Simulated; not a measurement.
# CuPd (R-3m): a series of runs, part 2 of 2

The steps go on from the part before.

## (3) Band structure, r2SCAN, spin-orbit coupling, no magnetisation

input.yaml

```yaml
crystal:
  lattice:
    - [1.3545766024, 0.782065166, 4.2189548006]
    - [-1.3545766024, 0.782065166, 4.2189548006]
    - [0.0, -1.5641303321, 4.2189548006]
  atoms:
    - { symbol: Pd, position: [0.5, 0.5, 0.5] }
    - { symbol: Cu, position: [0.0, 0.0, 0.0] }
hamiltonian:
  xc: r2scan
  pseudopotentials: { kind: paw_fr }
magnetization:
  noncollinear: true
  spin_orbit: true
kpoints:
  mp_grid: { grid: [11, 11, 11] }
  band_path:
    path:
      - [[0.0, 0.0, 0.0], [0.5, 0.0, 0.0], [0.5, 0.1895745457, -0.1895745457]]
      - [[0.8104254543, 0.5, 0.1895745457], [0.5, 0.5, 0.5], [0.0, 0.0, 0.0], [0.3447872728, 0.0, -0.3447872728]]
      - [[0.6552127272, 0.3447872728, 0.0], [0.5, 0.5, 0.0], [0.6552127272, 0.6552127272, 0.1895745457], [0.5, 0.5, 0.5]]
      - [[0.5, 0.0, 0.0], [0.8104254543, 0.3447872728, 0.3447872728]]
    npoints: 14
scf:
  occupations: { method: fermi_dirac, width: 0.05 }
  n_extra_bands: 6
output:
  forces: true
  stress: true
  eigenvalues: true
  fatbands: false
  write_density: true
  write_potential: true
  elf: true
  volumetric_format: npy
```

Potentials or basis: built-in PAW.

Command:

```sh
dft run input.yaml --threads 2 --pin off --max-ram 5632MiB --backend cpu --events-out ev --progress --plain --runs-dir out
```

Output:

```text
Warning: RAYON_NUM_THREADS=2 ignored (pool sized by the plan → 2); use --threads N
basis.fft_grid_basis auto: the FFT boxes are laid along the combinations [[1, -1, 0], [0, 1, 0], [0, -1, 1]] of the cell's own vectors, 2.709, 4.500 and 2.709 Å long. The dense box has 20×36×20 points. Along the cell's own vectors, as sized, it would have 36×36×36, 3.24 times as many. Of the 12 symmetry operations that the crystal satisfies within crystal.symmetry.tolerance (time reversal apart; of a slab, those that keep its plane) the dense box along the cell's own vectors carries 12, and the one as laid loses 8 of those. basis.fft_grid_basis: typed keeps the cell's own vectors: state it where this run's energies or levels are differenced outside the engine with another run's, or held beside a run that keeps those vectors. Those combinations have planes normal to reciprocal vector 3, as the cell's own vectors have. Each planar average written beside output.write_density, output.write_potential has a row for each plane of the box: 20. The volumetric files lie along those combinations, not along the cell's own vectors: a cube or XSF file states them, and fields.json those of NumPy files.
scf.n_extra_bands = 6 over 37 filled bands (N_el = 37.0): the run solves 43 bands
Engine: dft, x86_64-unknown-linux-gnu
Pseudopotentials: kind: paw_fr
Pseudopotential: Pd, paw_fr, valence charge 18, recommended cutoff 500 eV (meta_gga), Pd.paw#standard-fr
Pseudopotential: Cu, paw_fr, valence charge 19, recommended cutoff 500 eV (meta_gga), Cu.paw#standard-fr
Functional definition: r2SCAN
  parameter k0 = 0.174
  parameter k1 = 0.065
  parameter a1 = 4.9479
  exchange = r2scan_x(k0 = k0, k1 = k1, a1 = a1)
  correlation = r2scan_c
non-collinear run that drives no moment, with spin-orbit: no starting moment large enough to seed its density (crystal.atoms[].spin), no starting occupations that ask for one, no magnetisation constraint and no magnetic field, so the semilocal B_xc is pinned to zero
Crystal: 2 atoms, lattice volume = 26.817 Å³
Basis set: ecut = 500 eV, 675 PW (Γ), FFT grids on a1−a2, a2, −a2+a3, exchange–correlation on 80×144×80 points (64 copies of the dense FFT grid, shifted against one another)
Bands: 43, of which v1, the nominal top of the filled ones, is band 37 counted from 1 (36 counted from 0)
Symmetry: 12 space group operations + 12 with time reversal
Magnetic group: BNS 166.98 (UNI 1328), of the structure as read, at distance tolerance 3.0e-5 Å
k-points: 146 of 1331
Projection manifold: j_resolved (fully-relativistic pseudo-atomic orbitals)
Non-local potential: Pd, projectors of the file, l = 0: 2, l = 1: 4, l = 2: 4, l = 3: 2
Non-local potential: Cu, projectors of the file, l = 0: 3, l = 1: 4, l = 2: 6, l = 3: 2
PAW form: soft (Blöchl's): semilocal exchange-correlation on the pseudo side does not see the compensation charge
PAW frozen core: Pd, regenerated for the run's functional (the file was generated under x = pbe(κ = 0.804, μ = 0.2195149727645171), c = pbe(β = 0.06672455060314922))
PAW frozen core: Cu, regenerated for the run's functional (the file was generated under x = pbe(κ = 0.804, μ = 0.2195149727645171), c = pbe(β = 0.06672455060314922))
PAW one-centre angular grid: Pd, 590 points (default); XC on 224 Gauss nodes
PAW one-centre angular grid: Cu, 590 points (default); XC on 160 Gauss nodes
Initial density: superposition of atomic densities (chi_scale 0.1, normalization cell, long waves kept (reshape's long-wave potential 0.00 eV rms))
Initial wavefunctions: pseudopotential atomic-orbital guess
Functional: x = r2scan, c = r2scan; τ floored in thin density (d = 2e-4 eV/Å³)
SCF iter   1: F=—  HF=-13611.186831 eV  |F-HF|=—  |Δ(HF+E_count)|=         —  Δρ=2.15e-1  dr2=1.92e1  dr2_τ=1.08e-1  dr2_m=0.00e0 (ungated)  ethr=3.10e-3  |M|=0.00e0 ∫|m|=0.00e0 μB  |m|>n=0.0e0 m-floor=0.0e0 τ_xc=0.0e0  β_m=0.30  ⟨swp⟩=8.7  Hψ=31409  notcnv=0  defer=10
preconditioner: auto → Kerker (q_TF=auto, 2.879 Å⁻¹)  [metal: Δε(μ)=0.020 eV  Ē_g=9.027 eV  σ=0.050 eV  W_gap=0.10  n_scr=14 (ndim 8)  ℏωp=32.9 eV  f_vac=0.000  D(μ)=0.82/eV (n_scr^D=2)]
spin=Noncollinear: Kerker preconditioning applied to the charge; magnetization (m_x, m_y, m_z) channels mix plain (no charge-response kernel on spin).
SCF iter   2: F=—  HF=-13608.587797 eV  |F-HF|=—  |Δ(HF+E_count)|=    2.60e0  Δρ=8.96e-2  dr2=3.49e0  dr2_τ=3.32e-2  dr2_m=0.00e0 (ungated)  ethr=3.10e-3  |M|=0.00e0 ∫|m|=0.00e0 μB  |m|>n=0.0e0 m-floor=0.0e0 τ_xc=0.0e0  β_m=0.39  ⟨swp⟩=3.0  Hψ=12627  notcnv=0  defer=106
SCF iter   3: F=—  HF=-13608.175981 eV  |F-HF|=—  |Δ(HF+E_count)|=   4.12e-1  Δρ=2.94e-2  dr2=4.01e-1  dr2_τ=2.81e-3  dr2_m=0.00e0 (ungated)  ethr=3.10e-3  |M|=0.00e0 ∫|m|=0.00e0 μB  |m|>n=0.0e0 m-floor=0.0e0 τ_xc=0.0e0  β_m=0.41  ⟨swp⟩=2.3  Hψ=11059  notcnv=0  defer=125
SCF iter   4: F=—  HF=-13608.195704 eV  |F-HF|=—  |Δ(HF+E_count)|=   1.97e-2  Δρ=2.77e-2  dr2=1.38e-1  dr2_τ=1.08e-3  dr2_m=0.00e0 (ungated)  ethr=1.08e-3  |M|=0.00e0 ∫|m|=0.00e0 μB  |m|>n=0.0e0 m-floor=0.0e0 τ_xc=0.0e0  β_m=0.63  ⟨swp⟩=2.3  Hψ=7257  notcnv=0  defer=126
SCF iter   5: F=—  HF=-13608.199336 eV  |F-HF|=—  |Δ(HF+E_count)|=   3.63e-3  Δρ=1.40e-2  dr2=2.36e-2  dr2_τ=1.43e-4  dr2_m=0.00e0 (ungated)  ethr=3.73e-4  |M|=0.00e0 ∫|m|=0.00e0 μB  |m|>n=0.0e0 m-floor=0.0e0 τ_xc=0.0e0  β_m=0.63  ⟨swp⟩=2.8  Hψ=12455  notcnv=0  defer=137
SCF iter   6: F=—  HF=-13608.206346 eV  |F-HF|=—  |Δ(HF+E_count)|=   7.01e-3  Δρ=5.33e-3  dr2=6.85e-3  dr2_τ=3.04e-5  dr2_m=0.00e0 (ungated)  ethr=6.37e-5  |M|=0.00e0 ∫|m|=0.00e0 μB  |m|>n=0.0e0 m-floor=0.0e0 τ_xc=0.0e0  β_m=0.81  ⟨swp⟩=2.0  Hψ=9662  notcnv=0  defer=137
SCF iter   7: F=—  HF=-13608.208176 eV  |F-HF|=—  |Δ(HF+E_count)|=   1.83e-3  Δρ=2.78e-3  dr2=1.39e-3  dr2_τ=6.07e-6  dr2_m=0.00e0 (ungated)  ethr=1.85e-5  |M|=0.00e0 ∫|m|=0.00e0 μB  |m|>n=0.0e0 m-floor=0.0e0 τ_xc=0.0e0  β_m=0.88  ⟨swp⟩=2.0  Hψ=9900  notcnv=0  defer=137
SCF iter   8: F=—  HF=-13608.208072 eV  |F-HF|=—  |Δ(HF+E_count)|=   1.04e-4  Δρ=1.01e-3  dr2=1.60e-4  dr2_τ=3.33e-7  dr2_m=0.00e0 (ungated)  ethr=3.77e-6  |M|=0.00e0 ∫|m|=0.00e0 μB  |m|>n=0.0e0 m-floor=0.0e0 τ_xc=0.0e0  β_m=0.94  ⟨swp⟩=2.0  Hψ=9176  notcnv=0  defer=137
SCF iter   9: F=—  HF=-13608.208089 eV  |F-HF|=—  |Δ(HF+E_count)|=   1.64e-5  Δρ=3.93e-4  dr2=2.56e-5  dr2_τ=8.15e-8  dr2_m=0.00e0 (ungated)  ethr=4.32e-7  |M|=0.00e0 ∫|m|=0.00e0 μB  |m|>n=0.0e0 m-floor=0.0e0 τ_xc=0.0e0  β_m=0.97  ⟨swp⟩=1.6  Hψ=7936  notcnv=0  defer=137
SCF iter  10: F=—  HF=-13608.208086 eV  |F-HF|=—  |Δ(HF+E_count)|=   2.98e-6  Δρ=4.09e-5  dr2=2.41e-7  dr2_τ=3.17e-9  dr2_m=0.00e0 (ungated)  ethr=6.91e-8  |M|=0.00e0 ∫|m|=0.00e0 μB  |m|>n=0.0e0 m-floor=0.0e0 τ_xc=0.0e0  β_m=0.97  ⟨swp⟩=2.0  Hψ=8441  notcnv=0  defer=137
SCF iter  11: F=-13608.208086 eV  HF=-13608.208086 eV  |F-HF|=6.00e-9  |Δ(HF+E_count)|=   2.83e-8  Δρ=6.14e-6  dr2=6.76e-9  dr2_τ=7.02e-11  dr2_m=0.00e0 (ungated)  ethr=2.70e-10  |M|=0.00e0 ∫|m|=0.00e0 μB  |m|>n=0.0e0 m-floor=0.0e0 τ_xc=0.0e0  ⟨swp⟩=12.3  Hψ=43117  notcnv=0
SCF 1 converged in 11 iterations: F = -13608.208086 eV  dr2 = 6.76e-9
NSCF: frozen V_eff on 130 k-points
SCF converged after 11 iterations
Magnetization: |M| = 0.0000 μB,  M = (+0.0000, +0.0000, +0.0000) μB
Absolute magnetization: 0.0000 μB (∫|m|)
  site 0: m = (+0.0000, +0.0000, +0.0000) μB, |m| = 0.0000 μB  (R = 1.08 Å)
  site 1: m = (+0.0000, +0.0000, +0.0000) μB, |m| = 0.0000 μB  (R = 1.08 Å)
Free energy (F): -13608.208086 eV
Harris-Foulkes:  -13608.208086 eV  (|F-HF|=6.00e-9)
Internal energy: -13608.201819 eV  (E = F + TS)
E sigma→0 (E₀):  -13608.204952 eV
Entropy (-TS):   -0.006267 eV (-3.133 meV/atom)
Fermi energy:    17.915800 eV
--- Per-component energies (eV) ---
  E_band       = -535.702850
  E_kinetic    = 815.911232
  E_local      = -5926.564317  (includes V_loc(G=0)·N_el)
  E_nonlocal   = 614.765901
  E_hartree    = 2567.783716
  E_xc         = -243.844825
  E_vxc        = -356.734676  (∫ρ·V_xc dr)
  E_paw        = -5443.816015  (= ΣΔE_a)
  E_vpaw       = -844.644707  (= ΣTr[D̂ρ^β])
  E_aug_tail   = 0.000260  (compensation charges beyond the density's cutoff)
  E_vtau       = 25.998933  (kinetic-family band-sum trace: ∫τ·v_τ [+ j·A + Jᵃ·Aᵃ] dr)
  E_ewald      = -5991.684010
  E_core_change = -0.753760  (= ΣΔE_core)
  E_smearing   = -0.006267  (= −TS)
  E_closure    = 0.000000  (closes the sum)
  Σ components = -13608.208086   (vs F -13608.208086, Δ=0.00e0)
--- Forces (eV/Å), atoms counted from 1 ---
  atom   1  Pd     0.00000000     0.00000000    -0.00000000
  atom   2  Cu     0.00000000     0.00000000     0.00000000
  max |Σ_I F_I| component: 4.21e-29 eV/Å
--- Stress (GPa, compression-positive) ---
       -0.664975       0.000000      -0.000000
        0.000000      -0.664975      -0.000000
        0.000000      -0.000000      -0.628560
  P = ⅓ Tr σ = -0.6528 GPa (-6.528 kbar)
--- Band table (eV; the first three rows and the last of 146) ---
  k-point 0: bands = ["-97.8054", "-97.8054", "-68.5798", "-68.5798", "-55.3811", "-55.3811", "-52.8151", "-52.8151", "-52.7807", "-52.7807", "-36.4117", "-36.4117", "-32.0491", "-32.0491", "-31.9277", "-31.9277", "9.7742", "9.7742", "12.6961", "12.6961", "14.6678", "14.6678", "14.9371", "14.9371", "15.2273", "15.2273", "15.3182", "15.3182", "15.5478", "15.5478", "16.3308", "16.3308", "16.3768", "16.3768", "17.3703", "17.3703", "17.5316", "17.5316", "18.7619", "18.7619", "24.7919", "24.7919", "35.8636"]
  k-point 1: bands = ["-97.8051", "-97.8051", "-68.5760", "-68.5760", "-55.3822", "-55.3822", "-52.8156", "-52.8156", "-52.7829", "-52.7829", "-36.4211", "-36.4211", "-32.0541", "-32.0541", "-31.9486", "-31.9486", "10.0442", "10.0442", "12.8873", "12.8873", "14.6339", "14.6339", "15.0016", "15.0016", "15.1624", "15.1624", "15.3452", "15.3452", "15.5903", "15.5903", "16.2730", "16.2730", "16.3934", "16.3934", "16.6679", "16.6679", "17.3919", "17.3919", "19.7810", "19.7810", "24.9036", "24.9036", "35.5235"]
  k-point 2: bands = ["-97.8043", "-97.8043", "-68.5656", "-68.5656", "-55.3851", "-55.3851", "-52.8171", "-52.8171", "-52.7885", "-52.7885", "-36.4468", "-36.4468", "-32.0763", "-32.0763", "-31.9951", "-31.9951", "10.8092", "10.8092", "13.3456", "13.3456", "14.4405", "14.4405", "14.8246", "14.8246", "15.2834", "15.2834", "15.5410", "15.5410", "15.6949", "15.6949", "15.8385", "15.8385", "16.1866", "16.1866", "16.5330", "16.5330", "17.2193", "17.2193", "21.2828", "21.2828", "25.3525", "25.3525", "32.2561"]
  k-point 145: bands = ["-97.8051", "-97.8051", "-68.5760", "-68.5760", "-55.3821", "-55.3821", "-52.8153", "-52.8153", "-52.7829", "-52.7829", "-36.4218", "-36.4218", "-32.0560", "-32.0560", "-31.9487", "-31.9487", "11.9780", "11.9780", "12.2835", "12.2835", "14.6530", "14.6530", "14.7745", "14.7745", "15.2507", "15.2507", "15.4625", "15.4625", "15.5368", "15.5368", "15.7849", "15.7849", "16.0994", "16.0994", "16.2771", "16.2771", "16.8397", "16.8397", "17.1220", "17.1220", "32.2735", "32.2735", "34.6116"]
```

It took 30 s on 2 threads of AMD EPYC 9R45 (Zen 5), shared host; peak memory 0.81 GiB.

What came out:

```yaml
Free_energy: -13608.2081 eV
Pressure: -0.7 GPa
Band_gap_on_the_k_mesh: none (metal or under the smearing width)
```

Levels at the corners of the path, in eV from the Fermi level:
| point | band 33 | band 34 | band 35 | band 36 | band 37 | band 38 | band 39 | band 40 |
| --- | --- | --- | --- | --- | --- | --- | --- | --- |
| Γ | -1.54 | -1.54 | -0.55 | -0.55 | -0.38 | -0.38 | 0.85 | 0.85 |
| L | -1.24 | -1.24 | 0.12 | 0.12 | 1.74 | 1.74 | 3.39 | 3.39 |
| B1 | -1.04 | -1.04 | -0.56 | -0.56 | 4.26 | 4.26 | 5.39 | 5.39 |
| B | -1.04 | -1.04 | -0.56 | -0.56 | 4.26 | 4.26 | 5.39 | 5.39 |
| Z | -1.76 | -1.76 | -1.65 | -1.65 | -1.22 | -1.22 | -1.01 | -1.01 |
| Γ | -1.54 | -1.54 | -0.55 | -0.55 | -0.38 | -0.38 | 0.85 | 0.85 |
| X | -1.09 | -1.09 | -0.62 | -0.62 | 4.34 | 4.34 | 5.22 | 5.22 |
| Q | -1.09 | -1.09 | -0.62 | -0.62 | 4.34 | 4.34 | 5.22 | 5.22 |
| F | -0.24 | -0.24 | 0.12 | 0.12 | 0.18 | 0.18 | 2.96 | 2.96 |
| P1 | -0.70 | -0.70 | 0.10 | 0.10 | 1.48 | 1.48 | 2.07 | 2.07 |
| Z | -1.76 | -1.76 | -1.65 | -1.65 | -1.22 | -1.22 | -1.01 | -1.01 |
| L | -1.24 | -1.24 | 0.12 | 0.12 | 1.74 | 1.74 | 3.39 | 3.39 |
| P | -0.70 | -0.70 | 0.10 | 0.10 | 1.48 | 1.48 | 2.07 | 2.07 |

Caveat: the PAW data sets come from PBE, with cores solved anew for the run's functional, which leaves a small shift of forces and pressure.
